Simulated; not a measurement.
A run of the program:

Contents of input.yaml:

```yaml
crystal:
  lattice:
    - [4.314, 0.0, 0.0]
    - [-2.157, 3.7360335919, 0.0]
    - [0.0, 0.0, 5.512]
  atoms:
    - { symbol: Au, position: [0.0, 0.0, 0.5] }
    - { symbol: Au, position: [0.0, 0.0, 0.0] }
    - { symbol: Sn, position: [0.6666666667, 0.3333333333, 0.75] }
    - { symbol: Sn, position: [0.3333333333, 0.6666666667, 0.25] }
hamiltonian:
  xc: pbesol
  pseudopotentials: { kind: paw }
kpoints:
  mp_grid: { grid: [7, 7, 5] }
  band_path:
    path:
      - [[0.0, 0.0, 0.0], [0.5, 0.0, 0.0], [0.3333333333, 0.3333333333, 0.0], [0.0, 0.0, 0.0], [0.0, 0.0, 0.5], [0.5, 0.0, 0.5], [0.3333333333, 0.3333333333, 0.5], [0.0, 0.0, 0.5]]
      - [[0.5, 0.0, 0.5], [0.5, 0.0, 0.0]]
      - [[0.3333333333, 0.3333333333, 0.0], [0.3333333333, 0.3333333333, 0.5]]
    npoints: 14
scf:
  occupations: { method: fermi_dirac, width: 0.05 }
  n_extra_bands: 10
output:
  forces: true
  stress: true
  eigenvalues: true
  fatbands: true
```

Potentials or basis: built-in PAW.

Command:

```sh
$ dft run input.yaml --threads 2 --pin off --max-ram 5632MiB --backend cpu --events-out ev --progress --plain --runs-dir out
```

Hardware: 2 threads of Intel(R) Xeon(R) Processor @ 2.50GHz (Skylake/Cascade Lake), with other jobs on the host.

**Question.** Estimate the wall time of this run.

**Answer.** Run time: 18 s on 2 threads of Intel(R) Xeon(R) Processor @ 2.50GHz (Skylake/Cascade Lake), on a shared host, peak memory 0.52 GiB. Counts: scf iterations 6, plane waves 1753, k points 24, bands 43.
